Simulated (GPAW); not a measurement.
Crystal: ScB2.

```
Sc B
1.0
     3.15000    0.00000    0.00000
    -1.57500    2.72798    0.00000
     0.00000    0.00000    3.52000
Sc B
1 2
Direct
  0.00000 0.00000 0.00000
  0.66667 0.33333 0.50000
  0.33333 0.66667 0.50000
```

Base run:

| Quantity | Value |
| --- | --- |
| Program | GPAW 26.7.0 |
| Functional | PBEsol |
| Potentials or basis | PAW data sets generated in the run's folder for this functional |
| Cutoff | 600 eV |
| Basis | pw |
| k mesh | 8 × 8 × 6 |
| Occupations | fermi-dirac, width 0.05 eV |
| Spin | no spin polarisation |

Its results: band gap on the k mesh none (metal or under the smearing width); pressure -5.0 GPa.

**Question.** The run is repeated on the same cell with these changes: functional from PBEsol to LDA; potentials or basis from PAW data sets generated in the run's folder for this functional to the program's PAW data sets (release 1.2.1) made for this functional. What comes out?

**Answer.** Band gap on the k mesh none (metal or under the smearing width); pressure -10.2 GPa.

Caveats: the cutoff is short for stress and forces, so pressures can be off by a GPa or more.

Not every run made on this cell is shown here.

Wall times with 3 atoms in the input: LDA single point, 13 s on one thread of Arm Neoverse V2; PBEsol single point, 18 s on one thread of Arm Neoverse V1. The times give a sense of scale, and aren't a controlled comparison. The hosts were shared, so the times are rough.
